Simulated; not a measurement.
## KBr with oxygen replacing Br — gradients around a point defect

Defect: oxygen replacing Br, cell charge -1, 32 atoms; a supercell of KBr (CsCl type, Pm-3m) built from a Materials Project structure (computed, not necessarily an observed phase), with the ions relaxed around the defect (PBE).

Space group Fm-3m (No. 225); a = 16.1740 Å.

| site | Wyckoff | site symmetry | x | y | z |
| --- | --- | --- | --- | --- | --- |
| K1 | 32f | .3m | 0.3913 | 0.8913 | 0.8913 |
| K6 | 32f | .3m | 0.6298 | 0.1298 | 0.3702 |
| O | 4b | m-3m | 0.5000 | 0.0000 | 0.0000 |
| Br18 | 24d | m.mm | 0.5000 | 0.2500 | 0.2500 |
| Br21 | 8c | -43m | 0.7500 | 0.2500 | 0.2500 |
| Br24 | 24e | 4m.m | 0.7519 | 0.5000 | 0.5000 |
| Br28 | 4a | m-3m | 0.0000 | 0.5000 | 0.5000 |

One atom of each set is listed; the run and its k-mesh use a cell of 32 atoms with edges of 11.44, 11.44, 11.44 Å.

Method: Kohn–Sham DFT, PBE, plane waves and PAW, scalar-relativistic, 420 eV cutoff, Γ-centred 2×2×2 k-points, Fermi–Dirac smearing 0.01 eV, cell charge -1.

Conventions: |V_zz| ≥ |V_yy| ≥ |V_xx|, η = (V_xx − V_yy)/V_zz, C_Q = eQV_zz/h.

Moments used: Q(17O) = -25.58 mb; Q(39K) = 60.30 mb; Q(79Br) = 308.7 mb.

Problem. What gradients do the nuclei at and around the defect feel?

Solution. The run is not spin-polarised.

```
site  atoms alike  distance (Å)  to the next image (Å)  V_zz (10²¹ V/m²)     η  C_Q (MHz)
   O            1          0.00                  11.44              0.00     –          0
  K1            8          3.05                   9.12             -1.05  0.00      -1.52
Br24            6          4.07                   9.03              0.66  0.00       4.90
Br18            6          5.72                   5.72              1.91  0.76       14.3
  K6            8          6.68                   6.68             -0.26  0.00     -0.381
Br21            2          7.00                   7.00              0.00     –          0
Br28            1          8.09                   8.09              0.00     –          0
```

In the pure host every site is cubic and has no gradient, so all of these come from the defect and its images.

The impurity has 8 K at 3.05 Å.

The defect repeats with the cell of 32 atoms, so it feels its images. Br18, K6, Br21 and Br28 lie about as near to a second image as to the first, so V_zz and η there (zeros too) aren't those beside a lone defect. The relaxation keeps the site symmetry m-3m of the start, so the impurity can't leave its site; a start off the site could end lower. A uniform background compensates the cell's charge.

The relaxation (5 steps) took 1.9 min of wall time (1.9 min of CPU time) and 1.6 GiB at its peak, on 1 thread of Intel Xeon Platinum 8488C (Sapphire Rapids) (x86_64; 2 cores open to the job, memory cap 3.0 GiB, no GPU), a shared host with a load of 0.5 a core.
